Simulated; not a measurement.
The system is BaTiO3.

```xyz
10
Lattice="-3.8027 -0.0566 -0.0218 -0.0219 -0.0317 -4.1303 -0.1132 -7.9735 -0.0631" Properties=species:S:1:pos:R:3 pbc="T T T"
Ba   -0.2466   -3.9791   -3.7874
Ba   -0.0540   -0.2243   -3.8091
Ti   -1.7732   -1.6800   -2.1731
Ti   -2.0067   -6.1212   -2.0029
O    -1.8588   -1.9453   -0.1906
O    -1.8152   -5.5583   -0.3551
O    -2.1087   -3.6341   -2.2729
O    -2.0275   -0.2908   -2.3182
O    -3.7738   -2.1462   -1.9271
O    -0.1085   -6.6995   -2.1549
```

Base run:

```yaml
Program: an electronic-structure code
Functional: PBE
Potentials_or_basis: built-in PAW
Cutoff: 600 eV
Density_cutoff: 2400 eV
k_mesh: 7 × 7 × 4
Occupations: fermi-dirac, width 0.05 eV
Spin: no spin polarisation
```

Its results: band gap on the k mesh 0.33 eV, indirect (least direct gap 0.44 eV); pressure 36.7 GPa; largest force 26.633 eV/Å.

Problem. The run is repeated on the same cell with these changes: functional from PBE to r2SCAN; cutoff from 600 eV to 500 eV (not typed: the program's choice for these potentials); hubbard terms from none to Ti d U = 5 eV; hubbard projectors from none to ortho-atomic (the default). What comes out?

Solution. Band gap on the k mesh 0.95 eV, indirect (least direct gap 1.04 eV); pressure 36.8 GPa; largest force 28.105 eV/Å.

Several settings changed at once, so the effect can't be laid on one alone.

Caveats: the pressure on the cell as given is tens of GPa; spin-orbit coupling is left out, which moves the levels of the heavy elements; forces of over 1 eV/Å show positions far from the minimum, so gaps and moduli don't describe the material at rest; odd divisions of the mesh miss points on the zone boundary, where band edges often lie, so the gap on the mesh can be too wide (some runs); the PAW data sets come from PBE, with cores solved anew for the run's functional, which leaves a small shift of forces and pressure (some runs).

A k mesh can miss the band edges.

Wall-clock times with 10 atoms in the input: PBE single point, 26 s; r2SCAN+U band structure, 1.7 min. They ran on 4 threads of Arm Neoverse V2. Launch command: `dft run input.yaml --threads 4 --pin off --max-ram 11264MiB --backend cpu --events-out ev --progress --plain --runs-dir out`. Each time covers all that its run computed. The hosts were shared, so the times are rough. The program was a development build.
